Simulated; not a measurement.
# MoIr: single points about a listed cell, part 2 of 2

How do energy, forces, pressure and gap of MoIr change under further strains and shifts, swapped elements, distortions that keep the symmetry, other functionals? Each case is one self-consistent run.

DFT PBE, scalar-relativistic, plane waves, PAW.

### 5 Functional and cell changed: LDA

The change: strain xx, yy, zz, yz, xz, xy = -1.0, +2.3, -0.4, +0.0, +0.0, +0.0 %; atoms moved by 0.03 Å root mean square, at most 0.04 Å.

File input.yaml:

```yaml
crystal:
  lattice:
    - [4.38351417, 0.0, 0.0]
    - [0.0, 2.81546112, 0.0]
    - [0.0, 0.0, 4.7867056]
  atoms:
    - { symbol: Mo, position: [0.25, 0.0, 0.158420713] }
    - { symbol: Mo, position: [0.75, 0.0, 0.841579287] }
    - { symbol: Ir, position: [0.25, 0.5, 0.6649045792] }
    - { symbol: Ir, position: [0.75, 0.5, 0.3350954208] }
basis:
  ecutwfc: 420
kpoints:
  mp_grid: { grid: [10, 16, 10] }
hamiltonian:
  xc: lda
scf:
  occupations: { method: gaussian, width: 0.1 }
output:
  forces: true
  stress: true
  eigenvalues: true
```

The program printed:

```text
Warning: RAYON_NUM_THREADS=1 ignored (pool sized by the plan → 1); use --threads N
Engine: dft, x86_64-unknown-linux-gnu
Pseudopotentials: kind: paw
Pseudopotential: Mo, paw, valence charge 14, recommended cutoff 420 eV (normal), Mo.paw
Pseudopotential: Ir, paw, valence charge 17, recommended cutoff 420 eV (normal), Ir.paw
Functional definition: SPW92
  exchange = slater_x
  correlation = pw_c
Crystal: 4 atoms, lattice volume = 59.076 Å³
Basis set: ecut = 420 eV, 1161 PW (Γ)
Bands: 38, of which v1, the nominal top of the filled ones, is band 31 counted from 1 (30 counted from 0)
Symmetry: 8 space group operations
Space group: Pmma (ITA 51), of the structure as read, at distance tolerance 3.9e-5 Å
k-points: 324 of 1600
Non-local potential: Mo, projectors of the file, l = 0: 3, l = 1: 2, l = 2: 2, l = 3: 1
Non-local potential: Ir, projectors of the file, l = 0: 3, l = 1: 2, l = 2: 2, l = 3: 1
PAW form: soft (Blöchl's): semilocal exchange-correlation on the pseudo side does not see the compensation charge
PAW frozen core: Mo, regenerated for the run's functional, and the local potential with it (the file was generated under x = pbe(κ = 0.804, μ = 0.2195149727645171), c = pbe(β = 0.06672455060314922))
PAW frozen core: Ir, regenerated for the run's functional, and the local potential with it (the file was generated under x = pbe(κ = 0.804, μ = 0.2195149727645171), c = pbe(β = 0.06672455060314922))
PAW one-centre angular grid: Mo, 590 points (default); XC on 64 Gauss nodes
PAW one-centre angular grid: Ir, 590 points (default); XC on 64 Gauss nodes
Initial density: superposition of atomic densities (neutral atoms: chi_scale 0, normalization atom), corrected by the library's trained network
Initial wavefunctions: pseudopotential atomic-orbital guess
Functional: x = slater, c = lda
SCF iter   1: F=—  HF=-33013.720036 eV  |F-HF|=—  |Δ(HF+E_count)|=         —  Δρ=9.56e-3  dr2=2.00e-2  ethr=1.77e-3  ⟨swp⟩=5.3  Hψ=41911  notcnv=0
preconditioner: auto → Kerker (q_TF=auto, 2.750 Å⁻¹)  [metal: Δε(μ)=0.004 eV  Ē_g=5.532 eV  σ=0.100 eV  W_gap=0.02  n_scr=20 (ndim 8)  ℏωp=26.5 eV  f_vac=0.000  D(μ)=2.73/eV (n_scr^D=22)]
SCF iter   2: F=—  HF=-33013.721719 eV  |F-HF|=—  |Δ(HF+E_count)|=   1.68e-3  Δρ=5.49e-3  dr2=6.95e-3  ethr=3.23e-5  ⟨swp⟩=1.9  Hψ=16756  notcnv=0
SCF iter   3: F=—  HF=-33013.721592 eV  |F-HF|=—  |Δ(HF+E_count)|=   1.26e-4  Δρ=4.30e-4  dr2=5.30e-5  ethr=1.12e-5  ⟨swp⟩=1.6  Hψ=14110  notcnv=0
SCF iter   4: F=—  HF=-33013.721580 eV  |F-HF|=—  |Δ(HF+E_count)|=   1.21e-5  Δρ=9.98e-5  dr2=7.50e-6  ethr=8.54e-8  ⟨swp⟩=2.0  Hψ=18393  notcnv=0
SCF iter   5: F=—  HF=-33013.721579 eV  |F-HF|=—  |Δ(HF+E_count)|=   9.54e-7  Δρ=2.83e-5  dr2=3.98e-7  ethr=1.21e-8  ⟨swp⟩=1.7  Hψ=12691  notcnv=0
SCF iter   6: F=-33013.721579 eV  HF=-33013.721579 eV  |F-HF|=9.02e-9  |Δ(HF+E_count)|=   1.90e-8  Δρ=5.12e-6  dr2=1.73e-8  ethr=1.61e-10  ⟨swp⟩=7.1  Hψ=43520  notcnv=0
SCF 1 converged in 6 iterations: F = -33013.721579 eV  dr2 = 1.73e-8
SCF converged after 6 iterations
Free energy (F): -33013.721579 eV
Harris-Foulkes:  -33013.721579 eV  (|F-HF|=9.02e-9)
Internal energy: -33013.708167 eV  (E = F + TS)
E sigma→0 (E₀):  -33013.714873 eV
Entropy (-TS):   -0.013413 eV (-3.353 meV/atom)
Fermi energy:    22.782714 eV
--- Per-component energies (eV) ---
  E_band       = -303.013837
  E_kinetic    = 2129.284332
  E_local      = -3810.385746  (includes V_loc(G=0)·N_el)
  E_nonlocal   = 454.231785
  E_hartree    = 1376.580766
  E_xc         = -898.745189
  E_vxc        = -1058.476473  (∫ρ·V_xc dr)
  E_paw        = -24084.872902  (= ΣΔE_a)
  E_vpaw       = -770.828851  (= ΣTr[D̂ρ^β])
  E_aug_tail   = 0.000147  (compensation charges beyond the density's cutoff)
  E_ewald      = -8181.570197
  E_core_change = 1.768837  (= ΣΔE_core)
  E_smearing   = -0.013413  (= −TS)
  E_closure    = -0.000000  (closes the sum)
  Σ components = -33013.721579   (vs F -33013.721579, Δ=0.00e0)
--- Forces (eV/Å), atoms counted from 1 ---
  atom   1  Mo     0.00000000     0.00000000     0.86102271
  atom   2  Mo     0.00000000     0.00000000    -0.86102271
  atom   3  Ir     0.00000000     0.00000000     0.84957737
  atom   4  Ir     0.00000000     0.00000000    -0.84957737
  max |Σ_I F_I| component: 1.11e-16 eV/Å
--- Stress (GPa, compression-positive) ---
       -5.481384       0.000000       0.000000
        0.000000     -19.426305       0.000000
        0.000000       0.000000      -5.956944
  P = ⅓ Tr σ = -10.2882 GPa (-102.882 kbar)
--- Band table (eV; the first three rows and the last of 324) ---
  k-point 0: bands = ["-69.5084", "-69.4846", "-37.9527", "-37.8015", "-26.4485", "-26.3606", "-26.2364", "-26.1800", "-26.1685", "-26.1392", "-12.3914", "-12.2076", "-11.9095", "-11.7009", "-11.6364", "-11.5866", "13.8776", "16.2905", "16.7227", "17.3567", "17.4991", "19.8752", "20.2362", "20.3593", "20.6828", "20.7759", "20.9010", "21.6660", "21.6911", "21.7082", "22.1379", "22.1734", "23.9879", "24.9951", "25.4101", "25.5335", "26.1665", "26.3195"]
  k-point 1: bands = ["-69.5084", "-69.4846", "-37.9528", "-37.8016", "-26.4482", "-26.3598", "-26.2358", "-26.1798", "-26.1688", "-26.1393", "-12.3914", "-12.2086", "-11.9136", "-11.7013", "-11.6365", "-11.5866", "13.9707", "16.3566", "16.7685", "17.3614", "17.5643", "19.9051", "20.1539", "20.3070", "20.7703", "20.7726", "20.9646", "21.5547", "21.6338", "21.6392", "22.0796", "22.1475", "23.4777", "25.0231", "25.3884", "25.9742", "26.0402", "26.3212"]
  k-point 2: bands = ["-69.5083", "-69.4847", "-37.9531", "-37.8019", "-26.4474", "-26.3579", "-26.2342", "-26.1796", "-26.1695", "-26.1395", "-12.3914", "-12.2113", "-11.9242", "-11.7023", "-11.6369", "-11.5866", "14.2400", "16.5200", "16.9048", "17.3719", "17.7548", "19.7551", "19.9924", "20.5115", "20.7311", "20.7659", "21.1454", "21.3116", "21.4779", "21.5119", "21.8984", "22.0605", "22.7789", "24.9944", "25.0933", "25.4894", "25.9067", "26.3256"]
  k-point 323: bands = ["-69.4833", "-69.4833", "-37.7971", "-37.7971", "-26.4490", "-26.4490", "-26.3910", "-26.3910", "-26.1561", "-26.1561", "-12.3592", "-12.3592", "-12.2586", "-12.2586", "-11.6593", "-11.6593", "16.5352", "16.5352", "16.8299", "16.8299", "18.4437", "18.4437", "18.4780", "18.4780", "21.7793", "21.7793", "22.9495", "22.9495", "23.0116", "23.0116", "23.9209", "23.9209", "24.6067", "24.6067", "26.0986", "26.0986", "26.8470", "26.8470"]
```

Wall time 27 s (1 thread of an x86-64 CPU, shared host); peak memory 0.76 GiB.

### 6 A change within a subgroup

What differs from the listed cell: strain xx, yy, zz, yz, xz, xy = -3.0, -0.5, -7.7, +0.3, +0.0, +0.0 %; atoms moved by 0.03 Å root mean square, at most 0.04 Å.

File input.yaml:

```yaml
crystal:
  lattice:
    - [4.29794589, 0.0, 0.0]
    - [0.0, 2.7385152, 0.00899904]
    - [0.0, 0.01570908, 4.43293904]
  atoms:
    - { symbol: Mo, position: [0.2490859679, 0.0140332246, 0.1657576418] }
    - { symbol: Mo, position: [0.7490859679, -0.0140332246, 0.8342423582] }
    - { symbol: Ir, position: [0.2509140321, 0.5013623342, 0.6638700747] }
    - { symbol: Ir, position: [0.7509140321, 0.4986376658, 0.3361299253] }
basis:
  ecutwfc: 420
kpoints:
  mp_grid: { grid: [8, 14, 8] }
hamiltonian:
  xc: pbe
scf:
  occupations: { method: gaussian, width: 0.1 }
output:
  forces: true
  stress: true
  eigenvalues: true
```

The program printed:

```text
Warning: RAYON_NUM_THREADS=1 ignored (pool sized by the plan → 1); use --threads N
[... 9 set-up lines as earlier in the session ...]
Crystal: 4 atoms, lattice volume = 52.175 Å³
Basis set: ecut = 420 eV, 1029 PW (Γ), exchange–correlation on 60×40×60 points (8 copies of the dense FFT grid, shifted against one another)
Bands: 38, of which v1, the nominal top of the filled ones, is band 31 counted from 1 (30 counted from 0)
Symmetry: 2 space group operations
Space group: P21 (ITA 4), of the structure as read, at distance tolerance 3.7e-5 Å
k-points: 290 of 896 (time reversal used)
[... 8 set-up lines as earlier in the session ...]
SCF iter   1: F=—  HF=-33782.384772 eV  |F-HF|=—  |Δ(HF+E_count)|=         —  Δρ=9.68e-3  dr2=3.88e-2  ethr=1.77e-3  ⟨swp⟩=5.4  Hψ=39280  notcnv=0  defer=4
preconditioner: auto → Kerker (q_TF=auto, 2.808 Å⁻¹)  [metal: Δε(μ)=0.013 eV  Ē_g=6.444 eV  σ=0.100 eV  W_gap=0.07  n_scr=18 (ndim 8)  ℏωp=28.2 eV  f_vac=0.000  D(μ)=2.33/eV (n_scr^D=20)]
SCF iter   2: F=—  HF=-33782.385456 eV  |F-HF|=—  |Δ(HF+E_count)|=   6.84e-4  Δρ=5.50e-3  dr2=1.25e-2  ethr=6.26e-5  ⟨swp⟩=1.2  Hψ=13449  notcnv=0  defer=4
SCF iter   3: F=—  HF=-33782.385479 eV  |F-HF|=—  |Δ(HF+E_count)|=   2.33e-5  Δρ=5.14e-4  dr2=1.06e-4  ethr=2.02e-5  ⟨swp⟩=2.2  Hψ=13351  notcnv=0  defer=4
SCF iter   4: F=—  HF=-33782.385465 eV  |F-HF|=—  |Δ(HF+E_count)|=   1.47e-5  Δρ=8.27e-5  dr2=4.16e-6  ethr=1.70e-7  ⟨swp⟩=2.0  Hψ=15151  notcnv=0  defer=4
SCF iter   5: F=—  HF=-33782.385492 eV  |F-HF|=—  |Δ(HF+E_count)|=   2.75e-5  Δρ=2.19e-5  dr2=2.28e-7  ethr=6.71e-9  ⟨swp⟩=2.4  Hψ=14928  notcnv=0  defer=4
SCF iter   6: F=-33782.385492 eV  HF=-33782.385492 eV  |F-HF|=4.10e-9  |Δ(HF+E_count)|=   1.53e-8  Δρ=3.61e-6  dr2=8.23e-9  ethr=1.61e-10  ⟨swp⟩=7.3  Hψ=39318  notcnv=0
SCF 1 converged in 6 iterations: F = -33782.385492 eV  dr2 = 8.23e-9
SCF converged after 6 iterations
Free energy (F): -33782.385492 eV
Harris-Foulkes:  -33782.385492 eV  (|F-HF|=4.10e-9)
Internal energy: -33782.373644 eV  (E = F + TS)
E sigma→0 (E₀):  -33782.379568 eV
Entropy (-TS):   -0.011848 eV (-2.962 meV/atom)
Fermi energy:    26.819098 eV
--- Per-component energies (eV) ---
  E_band       = -76.268493
  E_kinetic    = 2155.516828
  E_local      = -3326.520607  (includes V_loc(G=0)·N_el)
  E_nonlocal   = 433.758317
  E_hartree    = 1244.203634
  E_xc         = -913.061002
  E_vxc        = -1071.975893  (∫ρ·V_xc dr)
  E_paw        = -24852.122577  (= ΣΔE_a)
  E_vpaw       = -755.454299  (= ΣTr[D̂ρ^β])
  E_aug_tail   = 0.000227  (compensation charges beyond the density's cutoff)
  E_ewald      = -8524.148464
  E_smearing   = -0.011848  (= −TS)
  E_closure    = 0.000000  (closes the sum)
  Σ components = -33782.385492   (vs F -33782.385492, Δ=0.00e0)
--- Forces (eV/Å), atoms counted from 1 ---
  atom   1  Mo     0.08117824    -0.42722395     0.41261161
  atom   2  Mo     0.08117824     0.42722395    -0.41261161
  atom   3  Ir    -0.08117858    -0.03820011     1.40658806
  atom   4  Ir    -0.08117858     0.03820011    -1.40658806
  max |Σ_I F_I| component: 6.72e-7 eV/Å
--- Stress (GPa, compression-positive) ---
       56.503499       0.000000       0.000000
        0.000000      38.264731      -0.332549
        0.000000      -0.332549      85.768681
  P = ⅓ Tr σ = 60.1790 GPa (601.790 kbar)
--- Band table (eV; the first three rows and the last of 290) ---
  k-point 0: bands = ["-65.6904", "-65.6480", "-33.9985", "-33.7998", "-22.8483", "-22.7457", "-22.5733", "-22.4760", "-22.4089", "-22.3933", "-8.5236", "-8.2888", "-7.9180", "-7.6350", "-7.5843", "-7.4984", "17.0903", "19.2592", "19.5134", "20.3327", "20.4434", "23.0786", "23.2048", "23.6625", "24.0568", "24.3618", "24.8553", "25.5065", "25.8655", "25.9876", "26.2689", "26.4938", "27.8660", "29.3391", "29.9998", "30.5128", "30.6274", "31.0991"]
  k-point 1: bands = ["-65.6903", "-65.6481", "-33.9993", "-33.8004", "-22.8472", "-22.7416", "-22.5699", "-22.4756", "-22.4091", "-22.3944", "-8.5237", "-8.2953", "-7.9342", "-7.6372", "-7.5850", "-7.4987", "17.2699", "19.4002", "19.6153", "20.4623", "20.4942", "23.1371", "23.3591", "23.5770", "24.1826", "24.3607", "24.7913", "25.3901", "25.5790", "25.8134", "26.2027", "26.3605", "27.1176", "29.4229", "30.1399", "30.6448", "30.6548", "30.9036"]
  k-point 2: bands = ["-65.6902", "-65.6482", "-34.0013", "-33.8020", "-22.8446", "-22.7318", "-22.5618", "-22.4746", "-22.4097", "-22.3970", "-8.5239", "-8.3102", "-7.9734", "-7.6422", "-7.5867", "-7.4992", "17.7685", "19.7202", "19.9248", "20.6332", "20.8362", "23.1927", "23.3025", "23.8002", "24.2529", "24.5538", "24.7056", "25.0154", "25.0900", "25.4371", "25.8314", "25.9030", "26.3624", "29.1915", "29.5154", "29.6522", "29.8924", "30.7167"]
  k-point 289: bands = ["-65.6490", "-65.6490", "-33.7863", "-33.7863", "-22.8459", "-22.8459", "-22.7761", "-22.7761", "-22.4128", "-22.4128", "-8.4963", "-8.4963", "-8.3464", "-8.3464", "-7.6139", "-7.6139", "19.4350", "19.4350", "19.7677", "19.7677", "21.3525", "21.3525", "21.5186", "21.5186", "25.9370", "25.9370", "27.0634", "27.0634", "27.2594", "27.2594", "28.0656", "28.0656", "28.9240", "28.9240", "31.0060", "31.0060", "31.4848", "31.4848"]
```

Wall time 38 s (1 thread of an x86-64 CPU, shared host); peak memory 0.69 GiB.

Sizes of the forces (eV/Å): Mo1 0.60, Mo2 0.60, Ir3 1.41, Ir4 1.41.

### 7 A change within the space group

The change: strain xx, yy, zz, yz, xz, xy = -0.7, +5.9, +0.5, +0.0, +0.0, +0.0 %; atoms moved by 0.03 Å root mean square, at most 0.04 Å.

File input.yaml:

```yaml
crystal:
  lattice:
    - [4.3971112, 0.0, 0.0]
    - [0.0, 2.91370752, 0.0]
    - [0.0, 0.0, 4.82667488]
  atoms:
    - { symbol: Mo, position: [0.25, 0.0, 0.1746595957] }
    - { symbol: Mo, position: [0.75, 0.0, 0.8253404043] }
    - { symbol: Ir, position: [0.25, 0.5, 0.6626039167] }
    - { symbol: Ir, position: [0.75, 0.5, 0.3373960833] }
basis:
  ecutwfc: 420
kpoints:
  mp_grid: { grid: [10, 16, 10] }
hamiltonian:
  xc: pbe
scf:
  occupations: { method: gaussian, width: 0.1 }
output:
  forces: true
  stress: true
  eigenvalues: true
```

The program printed:

```text
Warning: RAYON_NUM_THREADS=1 ignored (pool sized by the plan → 1); use --threads N
[... 9 set-up lines as earlier in the session ...]
Crystal: 4 atoms, lattice volume = 61.839 Å³
Basis set: ecut = 420 eV, 1207 PW (Γ), exchange–correlation on 60×40×72 points (8 copies of the dense FFT grid, shifted against one another)
Bands: 38, of which v1, the nominal top of the filled ones, is band 31 counted from 1 (30 counted from 0)
[... 1 set-up line as earlier in the session ...]
Space group: Pmma (ITA 51), of the structure as read, at distance tolerance 4.0e-5 Å
k-points: 324 of 1600
[... 8 set-up lines as earlier in the session ...]
SCF iter   1: F=—  HF=-33783.688571 eV  |F-HF|=—  |Δ(HF+E_count)|=         —  Δρ=7.95e-3  dr2=2.79e-2  ethr=1.77e-3  ⟨swp⟩=5.3  Hψ=41081  notcnv=0
preconditioner: auto → Kerker (q_TF=auto, 2.729 Å⁻¹)  [metal: Δε(μ)=0.004 eV  Ē_g=5.211 eV  σ=0.100 eV  W_gap=0.02  n_scr=20 (ndim 8)  ℏωp=25.9 eV  f_vac=0.000  D(μ)=3.11/eV (n_scr^D=34)]
SCF iter   2: F=—  HF=-33783.693324 eV  |F-HF|=—  |Δ(HF+E_count)|=   4.75e-3  Δρ=4.55e-3  dr2=8.92e-3  ethr=4.51e-5  ⟨swp⟩=1.8  Hψ=16687  notcnv=0
SCF iter   3: F=—  HF=-33783.694960 eV  |F-HF|=—  |Δ(HF+E_count)|=   1.64e-3  Δρ=4.28e-4  dr2=7.77e-5  ethr=1.44e-5  ⟨swp⟩=2.3  Hψ=15305  notcnv=0
SCF iter   4: F=—  HF=-33783.694950 eV  |F-HF|=—  |Δ(HF+E_count)|=   1.06e-5  Δρ=9.06e-5  dr2=6.43e-6  ethr=1.25e-7  ⟨swp⟩=2.0  Hψ=16889  notcnv=0
SCF iter   5: F=—  HF=-33783.694949 eV  |F-HF|=—  |Δ(HF+E_count)|=   2.36e-7  Δρ=2.84e-5  dr2=3.66e-7  ethr=1.04e-8  ⟨swp⟩=1.8  Hψ=14058  notcnv=0
SCF iter   6: F=-33783.694950 eV  HF=-33783.694950 eV  |F-HF|=7.17e-9  |Δ(HF+E_count)|=   6.91e-8  Δρ=4.25e-6  dr2=1.48e-8  ethr=1.61e-10  ⟨swp⟩=7.1  Hψ=43706  notcnv=0
SCF 1 converged in 6 iterations: F = -33783.694950 eV  dr2 = 1.48e-8
SCF converged after 6 iterations
Free energy (F): -33783.694950 eV
Harris-Foulkes:  -33783.694950 eV  (|F-HF|=7.17e-9)
Internal energy: -33783.679295 eV  (E = F + TS)
E sigma→0 (E₀):  -33783.687122 eV
Entropy (-TS):   -0.015654 eV (-3.914 meV/atom)
Fermi energy:    21.901366 eV
--- Per-component energies (eV) ---
  E_band       = -355.133273
  E_kinetic    = 2121.234600
  E_local      = -3982.615712  (includes V_loc(G=0)·N_el)
  E_nonlocal   = 429.413100
  E_hartree    = 1441.811712
  E_xc         = -901.566622
  E_vxc        = -1056.406278  (∫ρ·V_xc dr)
  E_paw        = -24848.343523  (= ΣΔE_a)
  E_vpaw       = -750.381970  (= ΣTr[D̂ρ^β])
  E_aug_tail   = 0.000202  (compensation charges beyond the density's cutoff)
  E_ewald      = -8043.613051
  E_smearing   = -0.015654  (= −TS)
  E_closure    = -0.000000  (closes the sum)
  Σ components = -33783.694950   (vs F -33783.694950, Δ=0.00e0)
--- Forces (eV/Å), atoms counted from 1 ---
  atom   1  Mo     0.00000000     0.00000000    -0.34683856
  atom   2  Mo     0.00000000     0.00000000     0.34683856
  atom   3  Ir     0.00000000     0.00000000     1.25335047
  atom   4  Ir     0.00000000     0.00000000    -1.25335047
  max |Σ_I F_I| component: 0.00e0 eV/Å
--- Stress (GPa, compression-positive) ---
        1.459959       0.000000       0.000000
        0.000000     -21.812639       0.000000
        0.000000       0.000000      -2.735288
  P = ⅓ Tr σ = -7.6960 GPa (-76.960 kbar)
--- Band table (eV; the first three rows and the last of 324) ---
  k-point 0: bands = ["-70.2857", "-70.2620", "-39.0162", "-38.9207", "-27.2960", "-27.1782", "-27.0894", "-27.0552", "-27.0478", "-27.0163", "-13.2462", "-13.1897", "-12.9270", "-12.8218", "-12.7587", "-12.7459", "13.2625", "15.7593", "16.1307", "16.6084", "16.7430", "18.7528", "19.1904", "19.5942", "19.9902", "20.1255", "20.2945", "20.5377", "21.0873", "21.1378", "21.3480", "21.6278", "23.1577", "24.1884", "24.3671", "24.4337", "24.9649", "25.1482"]
  k-point 1: bands = ["-70.2857", "-70.2620", "-39.0162", "-38.9208", "-27.2958", "-27.1776", "-27.0893", "-27.0549", "-27.0478", "-27.0165", "-13.2460", "-13.1898", "-12.9306", "-12.8222", "-12.7590", "-12.7458", "13.3507", "15.8214", "16.1725", "16.6101", "16.8044", "18.7789", "19.2590", "19.4496", "20.0500", "20.1503", "20.2730", "20.4900", "20.9703", "21.0940", "21.2937", "21.5774", "22.6638", "24.2078", "24.2870", "24.7833", "24.9976", "25.1523"]
  k-point 2: bands = ["-70.2857", "-70.2620", "-39.0163", "-38.9211", "-27.2953", "-27.1759", "-27.0891", "-27.0541", "-27.0479", "-27.0171", "-13.2453", "-13.1898", "-12.9402", "-12.8232", "-12.7600", "-12.7456", "13.6059", "15.9731", "16.2963", "16.6120", "16.9835", "18.8537", "19.1110", "19.4567", "20.0937", "20.1663", "20.2200", "20.3603", "20.7416", "20.9893", "21.1274", "21.4348", "22.0539", "23.8830", "24.2563", "24.3355", "24.8335", "25.1635"]
  k-point 323: bands = ["-70.2659", "-70.2659", "-38.9159", "-38.9159", "-27.2674", "-27.2674", "-27.2347", "-27.2347", "-26.9982", "-26.9982", "-13.2958", "-13.2958", "-13.1971", "-13.1971", "-12.7598", "-12.7598", "15.9101", "15.9101", "16.1896", "16.1896", "17.7654", "17.7654", "17.9671", "17.9671", "20.9824", "20.9824", "22.1166", "22.1166", "22.1204", "22.1204", "22.8909", "22.8909", "23.3746", "23.3746", "24.9949", "24.9949", "25.5019", "25.5019"]
```

Wall time 27 s (1 thread of an x86-64 CPU, shared host); peak memory 0.75 GiB.

### 8 Summary of results

This closing draws on all 2 parts.

| step | case | energy (meV/atom) | pressure (GPa) | largest force (eV/Å) | gap on the mesh (eV) |
| --- | --- | --- | --- | --- | --- |
| 2 | functional and cell changed: PBEsol | n/a | 11.8 | 0.71 | 0.00 |
| 4 | one element swapped, cell strained: Mo → Nb | n/a | 18.8 | 0.84 | 0.00 |
| 5 | functional and cell changed: LDA | n/a | -10.3 | 0.86 | 0.00 |
| 6 | a change within a subgroup | +0.0 | 60.2 | 1.41 | 0.00 |
| 7 | a change within the space group | -326.9* | -7.7 | 1.25 | 0.00 |

Energies are counted from step 6, with the smearing taken to zero; a star marks another k mesh, which can shift energies by itself, so starred rows don't rank against the others. Other atoms or functionals have another zero of energy (n/a). A gap of 0.00 means none on the mesh at this level.

**Reading.** Among the distorted cells of the listed formula and level the largest force, 1.41 eV/Å, comes in step 6, shared by 2 atoms. The distorted cells of the listed formula and level show no gap on the mesh. Spin-orbit coupling is left out for Ir.
